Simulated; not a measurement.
Crystal: SnSeS.

```
Sn Se S
1.0
     3.76020    0.00000    0.00000
    -1.88010    3.25643    0.00000
     0.00000    0.00000    6.36403
Sn Se S
1 1 1
Direct
  0.33333 0.66667 0.00765
  0.00000 0.00000 0.75771
  0.66667 0.33333 0.23464
```

The cell comes from a database or a generator and needn't be the stable form of this composition.

| Property | Result |
| --- | --- |
| Program | unnamed code |
| Task | relaxation of cell and atoms |
| Functional | PBEsol |
| Potentials or basis | built-in PAW |
| Cutoff | 420 eV (not typed: the program's choice for these potentials) |
| k mesh | 8 × 8 × 4 |
| Occupations | fermi-dirac, width 0.05 eV |
| Spin | no spin polarisation |

At the start: volume 25.98 Å³/atom.

Q: How do energy, volume and symmetry change on relaxing?

A: It ends after 7 steps and the volume is 24.59 Å³/atom (-5.3 %); space group P3m1 (No. 156, to 0.05 Å).

Step by step:
```tsv
step	energy change (eV)	largest force (eV/Å)	volume (Å³)
1	0.0000	0.0505	77.93
2	-0.0070	0.0535	75.81
3	-0.0083	0.0207	75.14
4	-0.0097	0.0435	74.13
5	-0.0102	0.0221	73.67
6	-0.0102	0.0021	73.78
7	-0.0093	0.0021	73.78
```

Final structure:
```
Sn Se S
1.0
     3.73413    0.00000    0.00000
    -1.86707    3.23385    0.00000
     0.00000    0.00000    6.10951
Sn Se S
1 1 1
Direct
  0.33333 0.66667 0.00782
  0.00000 0.00000 0.74561
  0.66667 0.33333 0.24657
```

Caveat: the plane-wave basis is chosen anew once the cell has moved, so the energies of steps on either side of that aren't comparable; this functional lacks dispersion, which binds the layers, so the pressure and a relaxed spacing across them are unreliable; the PAW data sets come from PBE, with cores solved anew for the run's functional, which leaves a small shift of forces and pressure.

Timing: the PBEsol cell relaxation behind this (3 atoms in its input) needed 62 s (wall time) on 2 threads of AMD EPYC (Zen 3), with a peak memory of 0.46 GiB. Launch command: `dft run input.yaml --threads 2 --pin off --max-ram 5632MiB --backend cpu --events-out ev --progress --plain --runs-dir out`. The host was shared with other jobs. The program was a development build.
